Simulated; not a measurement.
Candidate structures of Ti

Computed with DFT, r2SCAN, all-electron LAPW, scalar-relativistic.

Each cell is taken as listed (from a database or a relaxation; residual pressures are under 0.6 GPa and forces under 0.08 eV/Å), on meshes of about 0.2 Å⁻¹ spacing; energies are extrapolated to zero smearing, with no zero-point or thermal terms. Other structures, the observed one among them, may be missing from this set and lie lower. No run is spin-polarised.

(1) Order the structures by energy per atom, lowest first, and give the differences.
A.
```
Ti
1.0
    -1.62582    1.62582    1.62582
     1.62582   -1.62582    1.62582
     1.62582    1.62582   -1.62582
Ti
1
Cartesian
  0.0000 0.0000 0.0000
```
(MP-relaxed cell mp-73; 18×18×18 mesh on the primitive cell, smearing 0.05 eV, P = 0.1 GPa)
B.
Space group P6/mmm (No. 191). a = 4.567 Å, b = 4.567 Å, c = 2.826 Å, α = 90.00°, β = 90.00°, γ = 120.00°
```json
{"atom": "Ti", "site": "1a", "symmetry": "6/mmm", "x": "0.0000", "y": "0.0000", "z": "0.0000"}
{"atom": "Ti", "site": "2d", "symmetry": "-6m2", "x": "0.3333", "y": "0.6667", "z": "0.5000"}
```
(MP-relaxed cell mp-72; 8×8×12 mesh on the primitive cell, smearing 0.08 eV, P = 0.0 GPa)

Answers

(1) B (0 meV/atom), A (152 meV/atom).

Of two timed runs behind this, the shorter took 9.6 s of wall time and the longer 69 s, on one thread of Arm Neoverse V2 (where recorded). Some hosts were shared with other jobs. The program was a development build.
